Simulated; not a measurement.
A relaxation computed with an electronic-structure code, from input to last step.

```yaml
crystal:
  lattice:
    - [5.4990138385, -1.7355427171, -0.0112282555]
    - [5.4990138385, 1.7355427171, -0.0112282555]
    - [-2.2260344412, 0.0, 4.4075845919]
  atoms:
    - { symbol: Li, position: [0.3663093037, 0.3663093037, 0.6156425906] }
    - { symbol: Li, position: [0.6336906963, 0.6336906963, 0.3843574094] }
    - { symbol: Mg, position: [0.1161128439, 0.1161128439, 0.8665801921] }
    - { symbol: Mg, position: [0.8838871561, 0.8838871561, 0.1334198079] }
basis:
  ecutwfc: 500
kpoints:
  mp_grid: { grid: [14, 14, 10] }
hamiltonian:
  xc: r2scan
scf:
  occupations: { method: gaussian, width: 0.1 }
output:
  forces: true
  stress: true
  eigenvalues: true
relax:
  adjacent_minimum: "off"
  f_tol: 0.01
  max_steps: 30
  cell: { stress_tol: 0.1, fix: [volume] }
```

```bash
dft run input.yaml --threads 1 --pin off --max-ram 2560MiB --backend cpu --events-out ev --progress --plain --runs-dir out
```

All numbers below come from DFT r2SCAN, scalar-relativistic, plane waves, PAW.

The volume is held at 1.03 times that of the relaxed cell.

Of 3 frames 3 are shown, positions in Å and forces in eV/Å; the SCF threshold varies from step to step. Steps run on the plane waves of an earlier cell, with a Pulay correction in the pressure. The basis is chosen afresh for the last frame, the zero of the energies, and at times for earlier ones too; energy and pressure step there, also at an unchanged geometry.

```xyz
4
Lattice="5.4990 -1.7355 -0.0112 5.4990 1.7355 -0.0112 -2.2260 0.0000 4.4076" Properties=species:S:1:pos:R:3:forces:R:3 pbc="T T T" step=1 free_energy_over_end_meV_per_atom=0.04 pressure_GPa=-0.76
Li    2.6582    0.0000    2.7053    0.0087    0.0000    0.0063
Li    6.1138    0.0000    1.6799   -0.0087    0.0000   -0.0063
Mg   -0.6520    0.0000    3.8169    0.0122    0.0000    0.0078
Mg    9.4240    0.0000    0.5682   -0.0122    0.0000   -0.0078
4
Lattice="5.4959 -1.7364 -0.0134 5.4959 1.7364 -0.0134 -2.2265 0.0000 4.4089" Properties=species:S:1:pos:R:3:forces:R:3 pbc="T T T" step=2 free_energy_over_end_meV_per_atom=0.00 pressure_GPa=-0.73
Li    2.6625    0.0000    2.7093   -0.0032    0.0000   -0.0032
Li    6.1028    0.0000    1.6727    0.0032    0.0000    0.0032
Mg   -0.6480    0.0000    3.8206    0.0003    0.0000   -0.0018
Mg    9.4133    0.0000    0.5615   -0.0003    0.0000    0.0018
4
Lattice="5.4959 -1.7364 -0.0134 5.4959 1.7364 -0.0134 -2.2265 0.0000 4.4089" Properties=species:S:1:pos:R:3:forces:R:3 pbc="T T T" step=3 free_energy_over_end_meV_per_atom=0.00 pressure_GPa=-0.73
Li    2.6625    0.0000    2.7093   -0.0031    0.0000   -0.0032
Li    6.1028    0.0000    1.6727    0.0031    0.0000    0.0032
Mg   -0.6480    0.0000    3.8206    0.0003    0.0000   -0.0018
Mg    9.4133    0.0000    0.5615   -0.0003    0.0000    0.0018
```

Time: 4.3 min on 1 thread of Arm Neoverse V1, on a shared host, peak memory 1.4 GiB.